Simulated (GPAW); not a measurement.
A run of GPAW 26.7.0 is set up as follows.

File run.py:

```python
from ase import Atoms
from ase.filters import FrechetCellFilter
from ase.io import write
from ase.optimize import BFGS
from gpaw import GPAW, PW, setup_paths

setup_paths.insert(0, '.')

atoms = Atoms(['Ge', 'Ge'],
              cell=[[0.0, 2.82891, 2.82891],
                    [2.82891, 0.0, 2.82891],
                    [2.82891, 2.82891, 0.0]],
              scaled_positions=[[0.75, 0.75, 0.75],
                                [0.5, 0.5, 0.5]],
              pbc=True)

calc = GPAW(mode=PW(600),
            xc='PBEsol',
            kpts={'size': (8, 8, 8), 'gamma': True},
            occupations={'name': 'fermi-dirac', 'width': 0.05},
            nbands=11,
            convergence={'density': 1e-05, 'forces': 0.0001},
            maxiter=150,
            txt='gpaw.txt')
atoms.calc = calc
opt = BFGS(FrechetCellFilter(atoms), trajectory='relax.traj', logfile='-')
done = opt.run(fmax=0.02, steps=60)
calc.write('gs.gpw')
write('result.traj', atoms)
print('Converged:', done)
print('Cell:', atoms.cell.cellpar().round(4))
print('Volume:', round(atoms.get_volume(), 4))
print(atoms.get_scaled_positions().round(5))
```

Potentials or basis: PAW data sets generated in the run's folder for this functional, pw.

Run with:

```console
$ gpaw-setup -f PBEsol Ge
$ OMP_NUM_THREADS=1 python run.py
```

**Question.** Estimate the relaxed volume.

**Answer.** 22.95 Å³/atom.

**Question.** Estimate the relaxed cell.

**Answer.** a = 4.019 Å, b = 4.019 Å, c = 4.019 Å, α = 60.00°, β = 60.00°, γ = 60.00°.

**Question.** What does it give for the space group after relaxing (to 0.05 Å)?

**Answer.** Fd-3m (No. 227).

The path:
```csv
step,energy change (eV),largest force (eV/Å),pressure (GPa),volume (Å³)
1,0.0000,0.0000,0.95,45.28
2,-0.0007,0.0000,0.75,45.41
3,-0.0019,0.0000,0.01,45.91
```

Caveat: the real-space grid changes only in steps as the cell moves.

The cell as given is a measured one (22.64 Å³/atom); PBEsol puts the equilibrium volume +1.4 % from it, thermal expansion not counted.

The PBEsol cell relaxation behind this (2 atoms in its input) needed 59 s on one thread of Intel Xeon at 2.5 GHz (Skylake/Cascade Lake). The host was shared with other jobs.
